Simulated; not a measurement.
# How the field gradients follow the size of the cell in CaMgAsO₄F

Reference cell: a structure deposited in the COD, its atoms then relaxed with r2SCAN in this cell.

Space group C2/c (No. 15); a = 6.6880, b = 8.9440, c = 7.0446 Å, β = 113.15°.

```
site  Wyckoff  site symmetry       x       y       z
  Ca       4e              2  0.5000  0.1675  0.7500
  Mg       4a             -1  0.5000  0.5000  0.5000
  As       4e              2  0.5000  0.8212  0.7500
  O7       8f              1  0.6786  0.9377  0.9235
  O9       8f              1  0.3863  0.2851  0.3799
   F       4e              2  0.5000  0.4180  0.7500
```

One atom of each set is listed; the run and its k-mesh use a cell of 16 atoms with edges of 5.58, 5.58, 7.04 Å.

Level of theory: DFT, r2SCAN, plane waves and PAW, scalar-relativistic, 500 eV cutoff, Γ-centred 4×4×4 k-points, Fermi–Dirac smearing 0.02 eV.

The cell is scaled uniformly, and the ions relax again at each size. Five of the sites with a gradient are followed.

| V/V₀ | Ca V_zz (η) | Mg V_zz (η) | As V_zz (η) | O7 V_zz (η) | O9 V_zz (η) |
| --- | --- | --- | --- | --- | --- |
| 1.00 | 4.81 (0.25) | -1.38 (0.52) | 1.38 (0.88) | 12.20 (0.02) | 12.39 (0.04) |
| 1.01 | 4.72 (0.29) | -1.37 (0.54) | 1.36 (0.99) | 12.25 (0.02) | 12.43 (0.04) |
| 1.03 | ? | ? | ? | ? | ? |

Question: Fill in the row for V/V₀ = 1.03 (V_zz in 10²¹ V/m²).

Answer: Ca: 4.56 (0.36), Mg: -1.34 (0.65), As: -1.43 (0.73), O7: 12.35 (0.03), O9: 12.51 (0.05). Logarithmic slopes d ln|V_zz|/d ln V over the series, for the sites that change steadily: Ca -1.8, Mg -1.0, O7 0.4, O9 0.3. Point charges on a uniformly scaled lattice would give −1; atoms that shift within the cell as it changes, and charge that moves in the bonds, make the difference.

On some sites the largest principal value moves to another axis along the series, and the sign of V_zz can flip with it.

Time and hardware: 3 timed runs behind this (inputs of 16 atoms) took 81 s to 1.7 min of wall time each, on 4 threads of Arm Neoverse V1. Launch command: `dft run input.yaml --threads 4 --pin off --max-ram 8192MiB --backend cpu --events-out ev --progress --plain --runs-dir out`. The hosts were shared, so the times are rough. The program was a development build.
